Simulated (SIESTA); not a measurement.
Crystal: P2W.

```
W P
1.0
     4.25000   -1.58400    0.00000
     4.25000    1.58400    0.00000
    -3.66134    0.00000    6.50659
W P
2 4
Direct
  0.15820 0.15820 0.70650
  0.84180 0.84180 0.29350
  0.40120 0.40120 0.60320
  0.59880 0.59880 0.39680
  0.86200 0.86200 0.97590
  0.13800 0.13800 0.02410
```

| Property | Result |
| --- | --- |
| Program | SIESTA 5.4.2 |
| Task | single point |
| Functional | PBEsol |
| Potentials or basis | PseudoDojo 0.4 standard (PBEsol files) |
| Basis | DZP (energy shift 0.003 Ry; two zetas on semicore shells) |
| Grid cutoff | 800 Ry |
| Energy shift | 0.003 Ry |
| k mesh | 9 × 9 × 4 |
| Occupations | fermi-dirac, width 0.05 eV |
| Spin | no spin polarisation |

On this cell: pressure 0.1 GPa; largest force 0.242 eV/Å; band gap on the k mesh none (metal or under the smearing width).

The same run follows on a disturbed copy (atoms moved at random, drawn with an rms of 0.05 Å):

```xyz
6
Lattice="4.2500 -1.5840 0.0000 4.2500 1.5840 0.0000 -3.6613 0.0000 6.5066" Properties=species:S:1:pos:R:3 pbc="T T T"
W    -1.2826   -0.0031    4.6221
W     6.0631    0.0194    1.9002
P     1.1558   -0.0674    3.9519
P     3.6223   -0.0056    2.6184
P     3.7912   -0.0277    6.3242
P     1.1299    0.0076    0.1443
```

Question: What does the disturbed cell give?

Answer: The energy (extrapolated to zero smearing) moves by +14.0 meV/atom; pressure 0.5 GPa; largest force 1.109 eV/Å; band gap on the k mesh none (metal or under the smearing width).

Forces in eV/Å, atoms in the order of the input:
```
W    0.651 -0.461 -0.770
W    0.170 -0.451  0.313
P   -0.068  0.550 -0.315
P    0.097  0.139 -0.300
P   -0.130  0.264  0.533
P   -0.719 -0.041  0.540
```

Stress tensor (GPa, compression positive):
```
-0.36  0.30 -0.48
 0.30 -0.25 -0.27
-0.48 -0.27  2.21
```

Caveats: short orbitals over semicore shells can move pressures by several GPa; the basis of atomic orbitals isn't converged, which shifts pressures, moduli and gaps.

Cost: two timed runs behind this (PBEsol single point; inputs of 6 atoms) took 3.1 min of wall time each, on one thread of Arm Neoverse V2. Launch command of the longer: `siesta P2W.fdf > P2W.out 2>&1`. The hosts were shared with other jobs.
